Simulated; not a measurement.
A run of the program:

input.yaml

```yaml
crystal:
  lattice:
    - [3.593, 0.0, 0.0]
    - [0.0, 3.593, 0.0]
    - [0.0, 0.0, 3.593]
  atoms:
    - { symbol: Ni, position: [0.5, 0.5, 0.0], spin: 1.0 }
    - { symbol: Ni, position: [0.5, 0.0, 0.5], spin: 1.0 }
    - { symbol: Ni, position: [0.0, 0.5, 0.5], spin: 1.0 }
    - { symbol: Mn, position: [0.0, 0.0, 0.0], spin: 4.0 }
kpoints:
  mp_grid: { grid: [7, 7, 7] }
scf:
  occupations: { method: fermi_dirac, width: 0.05 }
hamiltonian:
  xc: pbesol
  pseudopotentials: { kind: all_electron, lapw: { basis_error: 0.002 } }
magnetization:
  spin_polarized: true
output:
  forces: true
  stress: true
relax:
  f_tol: 0.02
  max_steps: 60
  cell: { p_target: 5 }
```

Potentials or basis: all-electron LAPW, scalar-relativistic.

The run is started by

```sh
$ dft run input.yaml --threads 4 --pin off --max-ram 12288MiB --backend cpu --events-out ev --progress --plain --runs-dir out
```

Hardware: 4 threads of Arm Neoverse V2 (shared host).

How long does it take, and how much memory?

Wall time 52 s on 4 threads of Arm Neoverse V2, with other jobs on the host, peak memory 0.59 GiB. Counts: scf iterations 51, plane waves 515, k points 20, bands 46, ion steps 6.
